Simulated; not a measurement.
Structure: CdSb2Se3Br2 (C2/m) from a database structure, at its r2SCAN+rVV10 minimum. The symmetry is C2/m (No. 12, monoclinic); a = 21.121 Å, b = 4.029 Å, c = 12.228 Å, β = 119.3° in the conventional setting, 28.35 Å³ an atom. Around Cd lie 1 Se at 2.69 Å and 5 Br at 2.72–2.96 Å; around Sb lie 3 Se at 2.61–2.71 Å; around Sb lie 5 Se at 2.59–3.00 Å; around Se lie 1 Cd at 2.69 Å and 2 Sb at 2.71 Å; around Se lie 3 Sb at 2.61–2.80 Å; around Se lie 3 Sb at 2.59–3.00 Å; around Br lie 2 Cd at 2.73 Å; around Br lie 3 Cd at 2.72–2.96 Å.

```
Cd Sb Se Br
1.0
    10.55911   -2.01467    0.17632
    10.55911    2.01467    0.17632
    -6.16548    0.00000   10.55987
Cd Sb Se Br
2 4 6 4
Direct
  0.65089 0.65089 0.45138
  0.34911 0.34911 0.54862
  0.95396 0.95396 0.21745
  0.04604 0.04604 0.78255
  0.29500 0.29500 0.90841
  0.70500 0.70500 0.09159
  0.53881 0.53881 0.21492
  0.10034 0.10034 0.02596
  0.46119 0.46119 0.78508
  0.32082 0.32082 0.13832
  0.89966 0.89966 0.97404
  0.67918 0.67918 0.86168
  0.89534 0.89534 0.45423
  0.10466 0.10466 0.54577
  0.78852 0.78852 0.64902
  0.21148 0.21148 0.35098
```

3 runs of a PAW code on this cell differ in the functional (and in the settings that go with it). Levels are in eV from each run's valence top; v1 is the last filled band, c1 the first empty one.

Run A, mean stress +0.9 GPa (compression positive):
```tsv
point	v4	v3	v2	v1	c1	c2
Γ	-0.91	-0.55	-0.20	-0.07	1.58	1.78
C	-1.25	-1.16	-0.77	-0.53	2.31	2.42
Y₂	-0.71	-0.51	-0.39	-0.19	1.38	1.95
```

Run B, mean stress +0.4 GPa (compression positive):
```tsv
point	v4	v3	v2	v1	c1	c2
Γ	-1.02	-0.62	-0.21	-0.10	2.52	2.72
C	-1.48	-1.27	-0.89	-0.62	3.30	3.45
Y₂	-0.82	-0.62	-0.39	-0.21	2.31	2.92
```

Run C, mean stress +0.5 GPa (compression positive):
```tsv
point	v4	v3	v2	v1	c1	c2
Γ	-0.98	-0.59	-0.20	-0.09	1.91	2.10
C	-1.42	-1.23	-0.86	-0.60	2.66	2.81
Y₂	-0.78	-0.57	-0.39	-0.21	1.70	2.29
```

Task: Match the runs to r2SCAN, HSE06, PBE0.

Result: A is r2SCAN, B is PBE0, C is HSE06. In order of the gap: r2SCAN 1.34, HSE06 1.65, PBE0 2.26 eV.

Calculated for a static, non-magnetic cell.

Spin-orbit coupling is left out, which matters wherever the heavy atoms make up the band edges.

The stress of a hybrid is loosely converged in these runs.

The meshes of the hybrids are coarse, so their gaps aren't converged to the digits shown.

Timing: 6 timed runs behind this (inputs of 16 atoms) needed 17 s to 6.4 min of wall time each (median 96 s), on one NVIDIA H100 GPU, with 2 threads of AMD EPYC 7R13 (Zen 3). Among them: r2SCAN single point, 17 s; PBE band structure, 19 s; r2SCAN+rVV10 relaxation, 75 s; HSE06 single point, 6 min; PBE0 single point, 6.4 min. Each time covers all that its run computed. The hosts were shared, so the times are rough. The program was a development build.
